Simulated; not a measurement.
Input and command of a calculation (plane waves; scalar-relativistic PAW potentials unless the input names others):

```yaml
crystal:
  lattice:
    - [0.0, 2.71848, 2.60521]
    - [2.71848, 0.0, 2.60521]
    - [2.71848, 2.71848, 0.0]
  atoms:
    - { symbol: Na, position: [0.0, 0.0, 0.0] }
    - { symbol: Cl, position: [0.5, 0.5, 0.5] }
basis:
  ecutwfc: 420
kpoints:
  mp_grid: { grid: [8, 8, 8] }
hamiltonian:
  xc: pbesol
  hubbard: { sites: [{ species: Na, l: f, u_eff: 30.0 }] }
scf:
  occupations: { method: gaussian, width: 0.05 }
  max_iter: 60
output:
  forces: true
  eigenvalues: true
  stress: true
```

```bash
dft run input.yaml --threads 1 --pin off --max-ram 1228MiB --backend cpu --events-out ev --progress --plain --runs-dir out
```

Problem. What is wrong with this input?

Solution. The program refuses it, because of a U on a shell that isn't there (hamiltonian.hubbard: not typed → {"sites": [{"species": "Na", "l": "f", "u_eff": 30.0}]}). Without that key it is accepted.

Abridged log:
```
Error: inconsistent input (hamiltonian.hubbard.sites[].l, hamiltonian.hubbard.sites[].shell): the file of Na doesn't list 4f, and it can't be added: PBE doesn't bind the shell 4f of the free atom, whose level lies at +0.97 eV. Type an atom or ion with it (hamiltonian.pseudopotentials.projection_atoms), take another file or name another shell
```